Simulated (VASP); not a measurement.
Runs of VASP 6.6.1 on GaHO2. The structure is orthorhombic, space group Pmn2_1 (No. 31). Conventional cell: a = 2.965 Å, b = 4.334 Å, c = 4.900 Å, α = 90.00°, β = 90.00°, γ = 90.00°. Around Ga (site symmetry m) lie 6 O at 1.94 to 2.11 Å. O (site symmetry m) is surrounded by 1 H at 1.53 Å. Around O (site symmetry m) lie 1 H at 1.02 Å. H (site symmetry m) has 1 O at 1.02 Å as nearest neighbours. The cell comes from a database or a generator and needn't be the stable form of this composition.

| task | level | potentials or basis | spin | cell | cutoff (eV) | smearing | other keys | gap on the mesh (eV) | pressure (GPa) | moment (μB) | largest force (eV/Å) |
| --- | --- | --- | --- | --- | --- | --- | --- | --- | --- | --- | --- |
| band structure | r2SCAN | VASP PAW PBE potentials, release 64 (Ga_d, O_s, H_s) | off | volume scaled by 1.15 | 400 | fermi-dirac 0.1 eV | - | 2.62 | -22.8 | - | 0.95 |
| single point | PBEsol+rVV10 | VASP PAW PBE potentials, release 64 (Ga_d, O, H) | collinear, antiferromagnetic start | atoms moved at random, drawn with an rms of 0.1 Å | 520 | tetrahedron | ISMEAR = -5; SIGMA = 0.1; ALGO = VeryFast; PREC = Normal | 3.03 | 1.3 | 0.00 | 3.35 |
| atomic charges | vdW-DF-cx | VASP PAW PBE potentials, release 64 (Ga_d, O, H) | off | cell strained at random at fixed volume | 520 | gaussian 0.05 eV | - | 3.36 | 2.6 | - | 0.62 |
| relaxation of cell and atoms | PBEsol+D3(BJ) | VASP PAW PBE potentials, release 54 (Ga_d, O, H) | collinear, ferromagnetic start | relaxed | 600 | fermi-dirac 0.1 eV | - | (a) | -0.1 | 0.00 | 0.01 |

Alike in all rows: k mesh 9 × 6 × 6.

Fill in the values left out.

(a) 3.59.

Caveats: the PAW data sets were made with another functional, which shifts forces and pressure a little.

A k mesh can miss the band edges, and the runs leave out spin-orbit coupling on Ga.

Runs at the PBE level aren't shown here.

Time and hardware: 4 timed runs behind this (inputs of 8 atoms) took 3.7 to 24 min of wall time each, on one MPI rank of Intel Xeon 6975P-C (Granite Rapids). Among them: r2SCAN band structure, 12 min; PBEsol+D3(BJ) cell relaxation, 24 min. This isn't a like-for-like benchmark. The hosts were shared, so the times are rough.
